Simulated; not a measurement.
# HfN (Fm-3m): a series of runs, part 2 of 2

Earlier steps stand in the parts before.

## 4. Band structure, PBEsol

input.yaml reads:

```yaml
crystal:
  lattice:
    - [0.0, 2.256, 2.256]
    - [2.256, 0.0, 2.256]
    - [2.256, 2.256, 0.0]
  atoms:
    - { symbol: Hf, position: [0.0, 0.0, 0.0] }
    - { symbol: "N", position: [0.5, 0.5, 0.5] }
kpoints:
  mp_grid: { grid: [10, 10, 10] }
  band_path:
    path:
      - [0.0, 0.0, 0.0]
      - [0.5, 0.0, 0.5]
      - [0.5, 0.25, 0.75]
      - [0.375, 0.375, 0.75]
      - [0.0, 0.0, 0.0]
      - [0.5, 0.5, 0.5]
      - [0.625, 0.25, 0.625]
      - [0.5, 0.25, 0.75]
    npoints: 6
scf:
  occupations: { method: fermi_dirac, width: 0.05 }
hamiltonian:
  xc: pbesol
  pseudopotentials: { kind: all_electron, datasets: crystal }
output:
  forces: true
  stress: true
  eigenvalues: true
```

Potentials or basis: all-electron PAW datasets made for the crystal.

On the command line:

```bash
$ dft run input.yaml --threads 1 --pin off --max-ram 3072MiB --backend cpu --events-out ev --progress --plain --runs-dir out
```

Output:

```text
Warning: RAYON_NUM_THREADS=1 ignored (pool sized by the plan → 1); use --threads N
hamiltonian.pseudopotentials.datasets: crystal makes datasets for this crystal and solves the spheres of its atoms anew in each pass: cutoff 440.0 eV, the density's 1760.0 eV; for an error of 0.50 meV an atom under PBE, 1.0 meV for the cell; an energy difference from a run of another recipe may be off by several times the error for the cell, under r2SCAN by more, where some 0.1 meV an atom stays at smaller errors; N in spheres of 0.921 Å, 5 of its electrons in bands; Hf in spheres of 1.328 Å, 26 of its electrons in bands
band count auto-derived: 22 (N_el = 31.0; filled up to band 16; 20 by the electrons, moments and atoms)
Engine: dft, x86_64-unknown-linux-gnu
Pseudopotentials: kind: all_electron
Pseudopotential: Hf, paw, valence charge 26, recommended cutoff 440 eV (normal), crystal/all_electron/pbesol/scalar/gaussian/Hf, Koelling and Harmon's equation, gaussian nucleus
Pseudopotential: N, paw, valence charge 5, recommended cutoff 440 eV (normal), crystal/all_electron/pbesol/scalar/gaussian/N, Koelling and Harmon's equation, gaussian nucleus
Functional definition: PBEsol
  exchange = pbesol_x
  correlation = pbesol_c
Crystal: 2 atoms, lattice volume = 22.964 Å³
Basis set: ecut = 440 eV, 531 PW (Γ), exchange–correlation on 48×48×48 points (8 copies of the dense FFT grid, shifted against one another)
Bands: 22, of which v1, the nominal top of the filled ones, is band 16 counted from 1 (15 counted from 0)
Symmetry: 48 space group operations
Space group: Fm-3m (ITA 225), of the structure as read, at distance tolerance 2.8e-5 Å
k-points: 47 of 1000
Non-local potential: Hf, projectors of the file, l = 0: 2, l = 1: 2, l = 2: 1, l = 3: 2
Non-local potential: N, projectors of the file, l = 0: 1, l = 1: 2
PAW form: soft (Blöchl's): semilocal exchange-correlation on the pseudo side does not see the compensation charge
PAW one-centre angular grid: Hf, 590 points (default); XC on its mesh's 1813 points in the sphere
PAW one-centre angular grid: N, 110 points (default); XC on its mesh's 1929 points in the sphere
Initial density: superposition of atomic densities (neutral atoms: chi_scale 0, normalization atom)
Initial wavefunctions: pseudopotential atomic-orbital guess
Functional: x = pbesol(κ = 0.804, μ = 0.12345679012345678), c = pbesol(β = 0.046)
iter 1 solved again at ethr=2.25e-2 eV; its pass at ethr=1.00e-1 eV (dr2=6.97e0 eV) is discarded
SCF iter   1: F=—  HF=-411616.918110 eV  |F-HF|=—  |Δ(HF+E_count)|=         —  Δρ=1.52e-1  dr2=6.62e0  ethr=2.25e-2  ⟨swp⟩=2.0  Hψ=5246  notcnv=0
preconditioner: auto → none  [insulator: Δε(μ)=0.158 eV  Ē_g=20.408 eV  σ=0.050 eV  W_gap=0.58  n_scr=14 (ndim 8)  ℏωp=41.7 eV  f_vac=0.000  D(μ)=0.36/eV (n_scr^D=0)  ε∞_Penn≈5.2]
SCF iter   2: F=—  HF=-411616.088398 eV  |F-HF|=—  |Δ(HF+E_count)|=   8.30e-1  Δρ=1.29e-1  dr2=3.39e0  ethr=2.13e-2  ⟨swp⟩=3.0  Hψ=2566  notcnv=0
iter 3 solved again at ethr=2.07e-4 eV; its pass at ethr=1.09e-2 eV (dr2=6.42e-2 eV) is discarded
SCF iter   3: F=—  HF=-411615.290235 eV  |F-HF|=—  |Δ(HF+E_count)|=   7.98e-1  Δρ=1.84e-2  dr2=6.46e-2  ethr=2.07e-4  ⟨swp⟩=2.0  Hψ=4294  notcnv=0
SCF iter   4: F=—  HF=-411615.288602 eV  |F-HF|=—  |Δ(HF+E_count)|=   1.63e-3  Δρ=5.15e-3  dr2=6.25e-3  ethr=2.07e-4  ⟨swp⟩=3.0  Hψ=2277  notcnv=0
SCF iter   5: F=—  HF=-411615.286057 eV  |F-HF|=—  |Δ(HF+E_count)|=   2.54e-3  Δρ=1.26e-3  dr2=4.49e-4  ethr=2.02e-5  ⟨swp⟩=3.0  Hψ=2908  notcnv=0
SCF iter   6: F=—  HF=-411615.286783 eV  |F-HF|=—  |Δ(HF+E_count)|=   7.26e-4  Δρ=1.40e-3  dr2=6.67e-4  ethr=1.45e-6  ⟨swp⟩=3.0  Hψ=2200  notcnv=0
SCF iter   7: F=—  HF=-411615.286589 eV  |F-HF|=—  |Δ(HF+E_count)|=   1.94e-4  Δρ=1.55e-4  dr2=7.79e-6  ethr=1.45e-6  ⟨swp⟩=2.8  Hψ=2499  notcnv=0
SCF iter   8: F=—  HF=-411615.286534 eV  |F-HF|=—  |Δ(HF+E_count)|=   5.51e-5  Δρ=6.10e-5  dr2=1.09e-6  ethr=2.51e-8  ⟨swp⟩=3.0  Hψ=1928  notcnv=0
SCF iter   9: F=-411615.286534 eV  HF=-411615.286534 eV  |F-HF|=5.12e-8  |Δ(HF+E_count)|=   4.26e-7  Δρ=1.35e-5  dr2=5.79e-8  ethr=3.53e-9  ⟨swp⟩=2.6  Hψ=1815  notcnv=0
SCF 1 converged in 9 iterations: F = -411615.286534 eV  dr2 = 5.79e-8
  Residual-converged pass: ⟨swp⟩=3.0  Hψ=2188  notcnv=0  max |occ|·‖R‖ = 4.8e-6 eV (tolerance 5.3e-6 eV)  dr2=5.68e-8  dr2_onsite=3.50e-8  max |Δocc| = 2.2e-11
NSCF: frozen V_eff on 43 k-points
SCF converged after 9 iterations
Free energy (F): -411615.286534 eV
Harris-Foulkes:  -411615.286534 eV  (|F-HF|=5.12e-8)
Internal energy: -411615.280225 eV  (E = F + TS)
E sigma→0 (E₀):  -411615.283379 eV
Entropy (-TS):   -0.006309 eV (-3.155 meV/atom)
Past the cutoff: the bands carry plane waves up to 1.75 times it, of which those up to 1.5 times it add -0.000185 eV an atom, each by itself; the spheres take 0.000125 eV an atom off the energy for waves past 1.75 times it
By the cutoff:   a pressure is off by up to 0.006 GPa (1.2 times the spheres' own share and the shells' term, over an atom's volume, and 0.004 GPa: a bound that held against runs at twice the plane waves)
Past the cutoffs: a stress includes 0.0009 GPa for waves and charges beyond them, in addition to the slope of what the spheres take
In the spheres:  the bands' charges fall short by 4.5e-7 e at most (sound up to 1e-3)
Fermi energy:    24.191946 eV
--- Per-component energies (eV) ---
  E_band       = 192.489185
  E_kinetic    = 386.583227
  E_local      = -3830.692575  (includes V_loc(G=0)·N_el)
  E_nonlocal   = -1911.641409
  E_hartree    = 1997.855419
  E_xc         = -150.416031
  E_vxc        = -196.612257  (∫ρ·V_xc dr)
  E_paw        = -419121.006191  (= ΣΔE_a)
  E_vpaw       = -14845.599899  (= ΣTr[D̂ρ^β])
  E_ewald      = -5580.690577
  E_smearing   = -0.006309  (= −TS)
  E_closure    = 16594.727913  (closes the sum)
  Σ components = -411615.286534   (vs F -411615.286534, Δ=0.00e0)
  The terms above E_closure are by the made datasets' own strengths, without shells solved beside the bands.
--- Forces (eV/Å), atoms counted from 1 ---
  atom   1  Hf    -0.00000000     0.00000000     0.00000000
  atom   2  N      0.00000000    -0.00000000     0.00000000
  max |Σ_I F_I| component: 7.53e-30 eV/Å
--- Stress (GPa, compression-positive) ---
       -1.872935       0.000000      -0.000000
        0.000000      -1.872935       0.000000
        0.000000       0.000000      -1.872935
  P = ⅓ Tr σ = -1.8729 GPa (-18.729 kbar)
--- Band table (eV; the first three rows and the last of 47) ---
  k-point 0: bands = ["-38.4849", "-6.8895", "-6.8895", "-6.8895", "6.6759", "11.5570", "11.5570", "11.5570", "11.5919", "11.6935", "11.6935", "11.6935", "21.2513", "21.2513", "21.2513", "23.7615", "23.7615", "23.7615", "25.9664", "26.0887"]
  k-point 1: bands = ["-38.4789", "-6.9929", "-6.8980", "-6.8980", "6.9036", "11.5593", "11.5655", "11.5655", "11.5970", "11.6862", "11.6862", "11.6938", "20.3065", "20.6775", "20.6775", "24.0149", "24.0972", "24.0972", "26.6680", "26.8431"]
  k-point 2: bands = ["-38.4632", "-7.2531", "-6.9204", "-6.9204", "7.5104", "11.5739", "11.5887", "11.5887", "11.6118", "11.6685", "11.6685", "11.6945", "18.6124", "19.6390", "19.6390", "24.4231", "24.9253", "24.9253", "28.1133", "28.5289"]
  k-point 46: bands = ["-38.4012", "-7.5376", "-7.3836", "-7.2421", "8.3023", "11.6095", "11.6189", "11.6235", "11.6451", "11.6471", "11.6716", "11.7041", "18.2148", "18.6325", "18.7835", "24.1296", "26.4810", "29.5776", "29.7335", "30.4540"]
```

bands.tsv:

```text
# k_distance	band_0	band_1	band_2	band_3	band_4	band_5	band_6	band_7	band_8	band_9	band_10	band_11	band_12	band_13	band_14	band_15	band_16	band_17	band_18	band_19	band_20	band_21
[... 18 lines left out ...]
1.160458	-62.598820	-31.855283	-31.378175	-31.378175	-16.344026	-12.584553	-12.584553	-12.565875	-12.540898	-12.540898	-12.536510	-12.526328	-5.921437	-3.748687	-3.707914	-3.707914	3.877099	5.107295	5.326786	5.326786	8.598105	9.785266
[... 35 lines left out ...]
6.527215	-62.593244	-31.683613	-31.627525	-31.429311	-15.831766	-12.583374	-12.569659	-12.568916	-12.546880	-12.545311	-12.520413	-12.480488	-6.196753	-5.547036	-5.472654	0.619973	1.602752	5.512792	5.549281	6.174472	10.336969	12.081250
6.609271	-62.593088	-31.652932	-31.652932	-31.437676	-15.828086	-12.582653	-12.569889	-12.569889	-12.546276	-12.546276	-12.520382	-12.479306	-6.184851	-5.523041	-5.523041	1.102232	1.102232	5.543162	5.547773	6.127624	10.431199	12.477422
```

Run time: 14 s. Hardware: 1 thread of AMD EPYC 7R43 (Zen 3), shared host; peak memory 0.58 GiB.

What came out:

* Free energy: -411615.2865 eV
* Pressure: -1.9 GPa
* Band gap along the path: none (metal or under the smearing width)

Levels at the corners of the path, in eV from the Fermi level:
```tsv
point	band 14	band 15	band 16	band 17	band 18	band 19
Γ	-2.94	-2.94	-0.43	-0.43	-0.43	1.77
X	-3.91	-3.65	-3.65	4.06	5.53	5.53
W	-5.52	-5.52	1.10	1.10	5.54	5.55
K	-5.58	-4.98	-0.89	3.86	4.44	6.03
Γ	-2.94	-2.94	-0.43	-0.43	-0.43	1.77
L	-6.27	-6.27	3.24	3.67	3.67	4.41
U	-5.58	-4.98	-0.89	3.86	4.44	6.03
W	-5.52	-5.52	1.10	1.10	5.54	5.55
```

Caveat: spin-orbit coupling is left out, which moves the levels of the heavy elements.

## 5. Band structure, PBEsol

input.yaml, as its differences from that of step 4:

```diff
@@ -25,3 +25,6 @@
   xc: pbesol
-  pseudopotentials: { kind: all_electron, datasets: crystal }
+  pseudopotentials:
+    kind: all_electron
+    lapw: { basis_error: 0.001 }
+    dirac_shells: { Hf: ["4p", "4d"] }
 output:
```

Potentials or basis: all-electron LAPW, inner shells corrected to Dirac's equation.

On the command line:

```bash
$ dft run input.yaml --threads 1 --pin off --max-ram 3072MiB --backend cpu --events-out ev --progress --plain --runs-dir out
```

It took 13 s on 1 thread of AMD EPYC 7R43 (Zen 3), shared host; peak memory 0.38 GiB.

It converged, with:

| Quantity | Value |
| --- | --- |
| Free energy | -412142.6463 eV |
| Pressure | -1.8 GPa |
| Band gap along the path | none (metal or under the smearing width) |

Levels at the corners of the path, in eV from the Fermi level:
```csv
point,band 22,band 23,band 24,band 25,band 26,band 27,band 28,band 29
Γ,-2.94,-2.94,-2.94,-0.43,-0.43,-0.43,1.78,1.90
X,-5.45,-3.91,-3.65,-3.65,4.06,5.53,5.53,5.59
W,-6.18,-5.52,-5.52,1.10,1.10,5.54,5.55,6.13
K,-6.39,-5.57,-4.98,-0.89,3.86,4.44,6.03,6.65
Γ,-2.94,-2.94,-2.94,-0.43,-0.43,-0.43,1.78,1.90
L,-8.98,-6.27,-6.27,3.24,3.67,3.67,4.41,8.85
U,-6.39,-5.57,-4.98,-0.89,3.86,4.44,6.03,6.65
W,-6.18,-5.52,-5.52,1.10,1.10,5.54,5.55,6.13
```

Caveat: spin-orbit coupling is left out, which moves the levels of the heavy elements.

## 6. The runs side by side

```tsv
potentials or basis	cutoff (eV)	basis error allowed	pressure (GPa)
all-electron LAPW, scalar-relativistic	343	0.001 eV/atom	-1.9
all-electron LAPW, non-relativistic	341	0.001 eV/atom	11.7
all-electron PAW datasets made for the crystal	440	-	-1.9
all-electron LAPW, inner shells corrected to Dirac's equation	343	0.001 eV/atom	-1.8
```

Alike in all rows: task band structure; level PBEsol; no spin polarisation; cell as given; k mesh 10 × 10 × 10; smearing fermi-dirac 0.05 eV.

Caveats: spin-orbit coupling is left out, which moves the levels of the heavy elements; relativity is left out, which matters for the heavier elements (some runs).

Compare energies only between runs with the same functional and basis.
